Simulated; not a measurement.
Calculated with an electronic-structure code: BaAgBi, relaxation

The command:

```bash
dft run input.yaml --threads 2 --pin off --max-ram 2560MiB --backend cpu --events-out ev --progress --plain --runs-dir out
```

Input:

```yaml
crystal:
  lattice:
    - [2.467245, 4.27339, 0.0]
    - [-2.467245, 4.27339, 0.0]
    - [0.0, 0.0, 9.11182]
  atoms:
    - { symbol: Bi, position: [0.3333, 0.3334, 0.75] }
    - { symbol: Bi, position: [0.6666, 0.6667, 0.25] }
    - { symbol: Ba, position: [0.3333, 0.3334, 0.25] }
    - { symbol: Ba, position: [0.6666, 0.6667, 0.75] }
    - { symbol: Ag, position: [0.0, 0.0, 0.0] }
    - { symbol: Ag, position: [0.0, 0.0, 0.5] }
  symmetry: { tolerance: 0.0003 }
kpoints:
  mp_grid: { grid: [6, 6, 3], shift: [0, 0, 0] }
magnetization:
  spin_polarized: false
scf:
  occupations: { method: cold, width: 0.013 }
  lower_state_search: "off"
hamiltonian:
  pseudopotentials: { kind: paw }
  xc: r2scan
basis:
  ecutwfc: 500
  fft_grid_basis: typed
relax:
  max_steps: 60
  cell: { p_target: 0.0 }
output:
  forces: true
  stress: true
  eigenvalues: true
  bader: true
  populations: true
  elf: true
  write_potential: true
  volumetric_format: npy
  dos:
    e_range: [-12, 8]
    de: 0.05
    projected: { site_lists: { Ag: [Ag], Ba: [Ba], Bi: [Bi] } }
  write_density: true
checkpoint:
  read: saved_state
```

Origin of the cell: a database entry, scaled a little.

The saved state is a converged single point of the same cell.

Steps («new basis» is an SCF on plane waves selected anew at the same cell):

```tsv
step	ΔF (meV/atom)	max force component (eV/Å)	P (GPa)	volume (Å³)	SCF iterations	step was
1	0.0	0.000	12.12	192.14	7	accepted
2	-357.5	0.000	5.39	207.17	7	accepted
3	-571.3	0.000	2.26	212.31	8	accepted
4	-699.7	0.000	0.78	211.40	7	accepted
5	-786.3	0.000	0.18	207.11	7	accepted
6	-835.0	0.000	0.48	201.03	8	accepted
7	-841.9	0.000	-0.72	208.20	7	accepted
8	-843.9	0.000	0.05	203.15	6	accepted
9	-843.9	0.000	0.00	203.48	6	accepted
10	-845.7	0.000	0.02	203.48	9	new basis
```

Step 1, with forces in eV/Å:

```xyz
6
Lattice="2.467 4.273 0.000 -2.467 4.273 0.000 0.000 0.000 9.112" Properties=species:S:1:pos:R:3:forces:R:3 pbc="T T T" step=1
Bi    0.000    2.849    6.834    0.000    0.000    0.000
Bi    0.000    5.698    2.278    0.000    0.000    0.000
Ba    0.000    2.849    2.278    0.000    0.000    0.000
Ba    0.000    5.698    6.834    0.000    0.000    0.000
Ag    0.000    0.000    0.000    0.000    0.000    0.000
Ag    0.000    0.000    4.556    0.000    0.000    0.000
```

Step 2, with forces in eV/Å:

```xyz
6
Lattice="2.590 4.487 0.000 -2.590 4.487 0.000 0.000 0.000 8.912" Properties=species:S:1:pos:R:3:forces:R:3 pbc="T T T" step=2
Bi    0.000    2.991    6.684    0.000    0.000    0.000
Bi    0.000    5.982    2.228    0.000    0.000    0.000
Ba    0.000    2.991    2.228    0.000    0.000    0.000
Ba    0.000    5.982    6.684    0.000    0.000    0.000
Ag    0.000    0.000    0.000    0.000    0.000    0.000
Ag    0.000    0.000    4.456    0.000    0.000    0.000
```

Step 3, with forces in eV/Å:

```xyz
6
Lattice="2.688 4.657 0.000 -2.688 4.657 0.000 0.000 0.000 8.479" Properties=species:S:1:pos:R:3:forces:R:3 pbc="T T T" step=3
Bi    0.000    3.104    6.359    0.000    0.000    0.000
Bi    0.000    6.209    2.120    0.000    0.000    0.000
Ba    0.000    3.104    2.120    0.000    0.000    0.000
Ba    0.000    6.209    6.359    0.000    0.000    0.000
Ag    0.000    0.000    0.000    0.000    0.000    0.000
Ag    0.000    0.000    4.240    0.000    0.000    0.000
```

Step 4, with forces in eV/Å:

```xyz
6
Lattice="2.756 4.773 0.000 -2.756 4.773 0.000 0.000 0.000 8.035" Properties=species:S:1:pos:R:3:forces:R:3 pbc="T T T" step=4
Bi    0.000    3.182    6.026    0.000    0.000    0.000
Bi    0.000    6.365    2.009    0.000    0.000    0.000
Ba    0.000    3.182    2.009    0.000    0.000    0.000
Ba    0.000    6.365    6.026    0.000    0.000    0.000
Ag    0.000    0.000    0.000    0.000    0.000    0.000
Ag    0.000    0.000    4.017    0.000    0.000    0.000
```

Step 5, with forces in eV/Å:

```xyz
6
Lattice="2.807 4.861 0.000 -2.807 4.861 0.000 0.000 0.000 7.590" Properties=species:S:1:pos:R:3:forces:R:3 pbc="T T T" step=5
Bi    0.000    3.241    5.693    0.000    0.000    0.000
Bi    0.000    6.482    1.898    0.000    0.000    0.000
Ba    0.000    3.241    1.898    0.000    0.000    0.000
Ba    0.000    6.482    5.693    0.000    0.000    0.000
Ag    0.000    0.000    0.000    0.000    0.000    0.000
Ag    0.000    0.000    3.795    0.000    0.000    0.000
```

Step 6, with forces in eV/Å:

```xyz
6
Lattice="2.849 4.935 0.000 -2.849 4.935 0.000 0.000 0.000 7.149" Properties=species:S:1:pos:R:3:forces:R:3 pbc="T T T" step=6
Bi    0.000    3.290    5.362    0.000    0.000    0.000
Bi    0.000    6.580    1.787    0.000    0.000    0.000
Ba    0.000    3.290    1.787    0.000    0.000    0.000
Ba    0.000    6.580    5.362    0.000    0.000    0.000
Ag    0.000    0.000    0.000    0.000    0.000    0.000
Ag    0.000    0.000    3.574    0.000    0.000    0.000
```

Step 7, with forces in eV/Å:

```xyz
6
Lattice="2.925 5.066 0.000 -2.925 5.066 0.000 0.000 0.000 7.025" Properties=species:S:1:pos:R:3:forces:R:3 pbc="T T T" step=7
Bi    0.000    3.377    5.269    0.000    0.000    0.000
Bi    0.000    6.755    1.756    0.000    0.000    0.000
Ba    0.000    3.377    1.756    0.000    0.000    0.000
Ba    0.000    6.755    5.269    0.000    0.000    0.000
Ag    0.000    0.000    0.000    0.000    0.000    0.000
Ag    0.000    0.000    3.512    0.000    0.000    0.000
```

Step 10, with forces in eV/Å:

```xyz
6
Lattice="2.899 5.022 0.000 -2.899 5.022 0.000 0.000 0.000 6.988" Properties=species:S:1:pos:R:3:forces:R:3 pbc="T T T" step=10
Bi    0.000    3.348    5.241    0.000    0.000    0.000
Bi    0.000    6.696    1.747    0.000    0.000    0.000
Ba    0.000    3.348    1.747    0.000    0.000    0.000
Ba    0.000    6.696    5.241    0.000    0.000    0.000
Ag    0.000    0.000    0.000    0.000    0.000    0.000
Ag    0.000    0.000    3.494    0.000    0.000    0.000
```

```yaml
Free_energy_lowered_by: 845.7 meV/atom
Volume_change: 5.90 %
Final_pressure: 0.02 GPa
Relaxation_steps_listed: 10
Formation_energy_elements_under_the_same_functional_gases_as_molecules_uncorrected: -0.368 eV/atom
Gap_on_the_mesh: none (metal)
```

Caveats: no spin-orbit coupling, though heavy elements are present; the k mesh is coarse if the cell is a metal; the relaxation held the start's symmetry, so the end may be a saddle point.

Time: 100 s of wall time on 2 CPU thread(s) of a shared host, from a saved density.
